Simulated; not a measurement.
## CaIrO₃, single run

The input file (plane waves):

```yaml
crystal:
  lattice:
    - [1.56040084, 4.91630058, 0.0]
    - [1.56040084, -4.91630058, 0.0]
    - [0.0, 0.0, -7.26332863]
  atoms:
    - { symbol: Ca, position: [0.25028, 0.74972, 0.013] }
    - { symbol: Ca, position: [0.74972, 0.25028, 0.513] }
    - { symbol: Ir, position: [0.0002, 0.9998, 0.761] }
    - { symbol: Ir, position: [0.9998, 0.0002, 0.261] }
    - { symbol: O, position: [0.92547, 0.07453, 0.00793] }
    - { symbol: O, position: [0.07453, 0.92547, 0.50793] }
    - { symbol: O, position: [0.62873, 0.37127, 0.80835] }
    - { symbol: O, position: [0.37127, 0.62873, 0.30835] }
    - { symbol: O, position: [0.62505, 0.37495, 0.20729] }
    - { symbol: O, position: [0.37495, 0.62505, 0.70729] }
  symmetry: { tolerance: 0.0003 }
kpoints:
  mp_grid: { grid: [6, 6, 3], shift: [0, 0, 0] }
magnetization:
  spin_polarized: false
scf:
  occupations: { method: fermi_dirac }
hamiltonian:
  pseudopotentials: { kind: paw }
  xc: pbe
basis:
  ecutwfc: 420
  ecutrho_ratio: 4
output:
  forces: true
  stress: true
  eigenvalues: true
```

Launch command:

```bash
dft run input.yaml --threads 1 --pin off --max-ram 2560MiB --backend cpu --events-out ev --progress --plain --runs-dir out
```

Origin of the cell: a database entry, scaled a little.

The smearing width isn't typed, so it takes its default of 0.1 eV.

Output (shortened):

```
SCF iter   1: F=—  HF=-30910.846028 eV  Δρ=5.36e-3  dr2=2.41e-2  defer=30
SCF iter   2: F=—  HF=-30910.846930 eV  Δρ=2.33e-3  dr2=4.54e-3  defer=43
SCF iter   3: F=—  HF=-30910.847183 eV  Δρ=5.90e-4  dr2=5.35e-4  defer=43
SCF iter   4: F=—  HF=-30910.847160 eV  Δρ=2.05e-4  dr2=9.67e-5  defer=43
SCF iter   5: F=—  HF=-30910.847219 eV  Δρ=5.72e-5  dr2=6.78e-6  defer=43
SCF iter   6: F=—  HF=-30910.847219 eV  Δρ=2.04e-5  dr2=8.59e-7  defer=43
SCF iter   7: F=—  HF=-30910.847219 eV  Δρ=7.83e-6  dr2=1.37e-7  defer=43
SCF iter   8: F=-30910.847219 eV  HF=-30910.847219 eV  Δρ=2.60e-6  dr2=9.29e-9
SCF 1 converged in 8 iterations: F = -30910.847219 eV  dr2 = 9.29e-9
SCF converged after 8 iterations
Free energy (F): -30910.847219 eV
Harris-Foulkes:  -30910.847219 eV  (|F-HF|=3.86e-10)
Internal energy: -30910.649767 eV  (E = F + TS)
E sigma→0 (E₀):  -30910.748493 eV
Entropy (-TS):   -0.197451 eV (-19.745 meV/atom)
Fermi energy:    13.236939 eV
--- Per-component energies (eV) ---
  E_band       = -601.070736
  E_kinetic    = 2860.421023
  E_local      = -6341.094356  (includes V_loc(G=0)·N_el)
  E_nonlocal   = 562.589530
  E_hartree    = 2316.319602
  E_xc         = -1254.502917
  E_vxc        = -1509.547192  (∫ρ·V_xc dr)
  E_paw        = -21111.721132  (= ΣΔE_a)
  E_vpaw       = -806.094248  (= ΣTr[D̂ρ^β])
  E_aug_tail   = 0.014952  (compensation charges beyond the density's cutoff)
  E_ewald      = -7942.676470
  E_smearing   = -0.197451  (= −TS)
  Σ components = -30910.847219   (vs F -30910.847219, Δ=0.00e0)
--- Forces (eV/Å), atoms counted from 1 ---
  atom   1  Ca     0.000000    -0.124873     0.120939
  atom   2  Ca     0.000000     0.124873     0.120939
  atom   3  Ir     0.000000     0.363712     0.611126
  atom   4  Ir     0.000000    -0.363712     0.611126
  atom   5  O     -0.000000    -0.314917    -0.501841
  atom   6  O     -0.000000     0.314917    -0.501841
  atom   7  O     -0.000000     0.099759    -0.139678
  atom   8  O     -0.000000    -0.099759    -0.139678
  atom   9  O      0.000000     0.329114    -0.090547
  atom  10  O     -0.000000    -0.329114    -0.090547
  max |Σ_I F_I| component: 5.94e-7 eV/Å
--- Stress (GPa, compression-positive) ---
       12.422112      -0.000000       0.000000
       -0.000000       5.358232      -0.000000
        0.000000      -0.000000       7.550065
  P = ⅓ Tr σ = 8.4435 GPa (84.435 kbar)
```

Caveats: no moments, though an odd count or open d shells may carry them; no spin-orbit coupling, though heavy elements are present; the k mesh is coarse if the cell is a metal.

The run took 7.6 s on 1 thread of Intel(R) Xeon(R) 6975P-C (Granite Rapids), with other jobs on the host, peak memory 0.47 GiB, from the program's own first density.
